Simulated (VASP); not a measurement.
Crystal: HgPd.

```
CELL_PARAMETERS angstrom
2.97547 0.00000 0.00000
0.00000 2.97547 0.00000
0.00000 0.00000 3.51746
ATOMIC_POSITIONS crystal
Hg 0.50000 0.50000 0.50000
Pd 0.00000 0.00000 0.00000
```

The cell comes from a database or a generator and needn't be the stable form of this composition.

The cell isn't the ideal one: Zn -> Hg on all its sites, in the parent's cell.

| Property | Result |
| --- | --- |
| Program | VASP 6.6.1 |
| Task | relaxation of cell and atoms |
| Functional | PBE |
| Potentials or basis | VASP PAW PBE potentials, release 64 (Hg, Pd) |
| Cutoff | 600 eV |
| k mesh | 6 × 6 × 6 |
| Occupations | gaussian, width 0.1 eV |
| Spin | no spin polarisation |

At the start: pressure 27.4 GPa; volume 15.57 Å³/atom.

Problem. How do energy, volume and symmetry change on relaxing?

Solution. Over 9 steps the energy falls by 189.3 meV/atom and the volume is 18.13 Å³/atom (+16.4 %); space group P4/mmm (No. 123, to 0.05 Å).

The path:
```tsv
step	energy change (eV)	largest force (eV/Å)	pressure (GPa)	volume (Å³)
1	0.0000	0.0000	27.41	31.14
2	0.0539	0.0000	-12.47	44.75
3	-0.3704	0.0000	-0.73	36.56
4	-0.3708	0.0000	-0.23	36.39
5	-0.3709	0.0000	0.11	36.28
6	-0.3731	0.0000	0.12	36.28
7	-0.3778	0.0000	0.12	36.27
8	-0.3735	0.0000	0.26	36.21
9	-0.3787	0.0000	0.12	36.26
```

Final structure:
```
Hg Pd
1.0
     3.07674    0.00000    0.00000
     0.00000    3.07674    0.00000
     0.00000    0.00000    3.83066
Hg Pd
1 1
Cartesian
  1.5384 1.5384 1.9153
  0.0000 0.0000 3.8307
```

Caveat: the volume moved by over 15 % at a fixed basis, so the end points are rough; the relaxation stopped at a loose force limit of 0.05 eV/Å, so its end isn't a converged minimum.

The PBE cell relaxation behind this (2 atoms in its input) needed 39 s on one MPI rank of Intel Xeon 6975P-C (Granite Rapids). Launch command: `mpirun -np 1 vasp_std > vasp.out`. The host was shared with other jobs.
